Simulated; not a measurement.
**EuCd2P2 (P-3m1): equation of state**

One table from this session's results is given with a row withheld; the runs are named, their logs left out.

Method: DFT PBE, scalar-relativistic, plane waves, PAW.

2 further runs of the same task are left out: 2 that didn't finish. Runs told in other sessions of the task aren't counted.

**The system as given**

Symmetry: P-3m1, No. 164, trigonal system. Conventional cell: a = 4.361 Å, b = 4.361 Å, c = 7.089 Å, α = 90.00°, β = 90.00°, γ = 120.00°. Around Cd (site symmetry 3m) lie 4 P at 2.65 to 2.80 Å. Eu (site symmetry -3m) is surrounded by 6 P at 3.05 Å. P (site symmetry 3m) is surrounded by 4 Cd at 2.65 to 2.80 Å and 3 Eu at 3.05 Å.

Structure file:

```cif
data_structure
_symmetry_space_group_name_H-M 'P 1'
_symmetry_Int_Tables_number 1
_cell_length_a 4.3609
_cell_length_b 4.3609
_cell_length_c 7.0892
_cell_angle_alpha 90.000
_cell_angle_beta 90.000
_cell_angle_gamma 120.000
_cell_volume 116.76
loop_
_atom_site_label
_atom_site_type_symbol
_atom_site_fract_x
_atom_site_fract_y
_atom_site_fract_z
_atom_site_occupancy
Cd1 Cd 0.66667 0.33333 0.36079 1
Cd2 Cd 0.33333 0.66667 0.63921 1
Eu1 Eu 0.00000 0.00000 0.00000 1
P1 P 0.66667 0.33333 0.75641 1
P2 P 0.33333 0.66667 0.24359 1
```

An earlier run at PBE left this cell at 23.352 Å³/atom and 0.00 GPa (8×8×4 mesh).

Volume factors to run: 0.980, 1.020, 0.960, 1.040, 1.070, 1.100, 0.945.

The first run:

Contents of input.yaml:

```yaml
crystal:
  lattice:
    - [4.3316514791, 0.0, 0.0]
    - [-2.1658257396, 3.7513202213, 0.0]
    - [0.0, 0.0, 7.0416374726]
  atoms:
    - { symbol: Cd, position: [0.6666666667, 0.3333333333, 0.3607880492] }
    - { symbol: Cd, position: [0.3333333333, 0.6666666667, 0.6392119508] }
    - { symbol: Eu, position: [0.0, 0.0, 0.0], spin: 7.45 }
    - { symbol: P, position: [0.6666666667, 0.3333333333, 0.7564076091] }
    - { symbol: P, position: [0.3333333333, 0.6666666667, 0.2435923909] }
basis:
  ecutwfc: 420
  ecutrho_ratio: 4
kpoints:
  mp_grid: { grid: [8, 8, 4] }
hamiltonian:
  xc: pbe
scf:
  occupations: { method: gaussian, width: 0.05 }
output:
  forces: true
  stress: true
  eigenvalues: true
  populations: true
magnetization:
  spin_polarized: true
relax:
  f_tol: 0.01
  max_steps: 40
  cell: { stress_tol: 0.1, fix: [volume] }
```

The run is started by

```sh
> dft run input.yaml --threads 4 --pin off --max-ram 7168MiB --backend cpu --events-out ev --progress --plain --runs-dir out
```

Among the steps run: Volume × 0.980; Scaling the volume by 1.020; Scaling the volume by 0.960; Volume × 1.040; At 1.070 of the relaxed volume; Scaling the volume by 1.100; Volume × 0.945.

One table of the session follows, with a row left open; its other results are not shown here.

It belongs to the step «The fit». 

| volume (Å³/atom) | energy (meV/atom) | pressure (GPa) | moment of atom 3 (μB) |
| --- | --- | --- | --- |
| 22.067 | 13.19 | 3.46 | 6.74 |
| 22.417 | 6.80 | 2.41 | 6.75 |
| 22.884 | ? | ? | ? |
| 23.352 | 0.00 | 0.00 | 6.77 |
| 23.819 | 1.53 | -1.04 | 6.78 |
| 24.286 | 5.95 | -1.97 | 6.79 |
| 24.986 | 17.33 | -3.20 | 6.81 |
| 25.687 | 33.66 | -4.24 | 6.82 |

Q: Estimate the row for volume (Å³/atom) = 22.884 from the others.

Worked estimate for «energy (meV/atom)». A straight line through the neighbours (22.417, 6.80) and (23.352, 0.00) gives 6.80 + (0.00 − 6.80) × (22.884 − 22.417) / (23.352 − 22.417) = 3.40; a parabola fitted to 4 rows on both sides gives 1.68.

As computed: energy (meV/atom): 1.64; pressure (GPa): 1.15; moment of atom 3 (μB): 6.76. In «energy (meV/atom)» the line misses by +1.76 and the parabola by +0.04.

To keep in mind: Warnings in the runs' records: given moment on shells, stability check not made.

Time and hardware: 8 of the runs behind this (inputs of 5 atoms) needed 30 to 42 s of wall time each (median 34 s), on 4 threads of Arm Neoverse V1. The hosts were shared, so the times are rough. The program was a development build.
